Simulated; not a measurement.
Notes on NaNbS2

```xyz
8
Lattice="1.6705 2.8934 0.0000 -1.6705 2.8934 0.0000 0.0000 0.0000 14.4124" Properties=species:S:1:pos:R:3 pbc="T T T"
S    -0.0002    1.9291    2.0466
S    -0.0002    3.8578    9.2528
S    -0.0002    1.9291    5.1596
S     0.0000    3.8581   12.3658
Nb    0.0000    0.0000    3.6031
Nb    0.0000    0.0000   10.8093
Na    0.0000    0.0000    0.0000
Na    0.0000    0.0000    7.2062
```

Single point with r2SCAN, no spin polarisation. Cutoff 500 eV, PAW datasets, 9×9×2 Γ-centred k mesh, cold filling (width 0.0162 eV).

- Charges: Bader charges in e: Na +0.84, Nb +1.52, S -1.18. In the mean Nb gives up most and S takes most.
- Band edges: Within 0.7 eV of the edges, the states project mainly on Nb d (78 %) and S p (15 %) below the gap and on Nb d (51 %), Na s (19 %) and S p (17 %) above it.
- Stress: The pressure is 3.9 GPa (compression positive), so with the atoms held at these fractions the cell would first expand. The principal stresses 0.8, 5.4, 5.4 GPa differ, so its shape would change too.
- Electronic structure: The gap is 0.80 eV, indirect (the least direct gap found is 1.59 eV).

Origin: a database entry at a rescaled volume.

Run time: the run behind this (8 atoms in its input) took 74 s (wall time) on one thread (processor not recorded). The program was a development build.
